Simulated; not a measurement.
A plane-wave DFT run (scalar-relativistic PAW potentials unless the input names others): input and command.

```yaml
crystal:
  lattice:
    - [0.0, 3.28211356, 3.28211356]
    - [3.28211356, 0.0, 3.28211356]
    - [3.28211356, 3.28211356, 0.0]
  atoms:
    - { symbol: cd, position: [0.0, 0.0, 0.0] }
    - { symbol: Te, position: [0.75, 0.75, 0.75] }
basis:
  ecutwfc: 420
kpoints:
  mp_grid: { grid: [10, 10, 10] }
hamiltonian:
  xc: pbesol
scf:
  occupations: { method: gaussian, width: 0.02 }
  max_iter: 50
output:
  forces: true
  eigenvalues: true
  stress: true
relax:
  adjacent_minimum: "off"
  f_tol: 0.005
  max_steps: 80
  cell: { stress_tol: 0.05 }
```

```bash
dft run input.yaml --threads 4 --pin off --max-ram 8192MiB --backend cpu --events-out ev --progress --plain --runs-dir out
```

Problem. Will this input run?

Solution. The program refuses it, because of an unknown element (crystal.atoms[0].symbol: "Cd" → "cd"). With the sound run's settings it is accepted.

Abridged log:
```
Error: YAML parse error: error: line 7 column 17: `cd` is not an element symbol (H … Og, case-exact)
 --> <input>:7:17
  |
5 |     - [3.28211356, 3.28211356, 0.0]
6 |   atoms:
7 |     - { symbol: cd, position: [0.0, 0.0, 0.0] }
  |                 ^ `cd` is not an element symbol (H … Og, case-exact)
8 |     - { symbol: Te, position: [0.75, 0.75, 0.75] }
9 | basis:
  |
```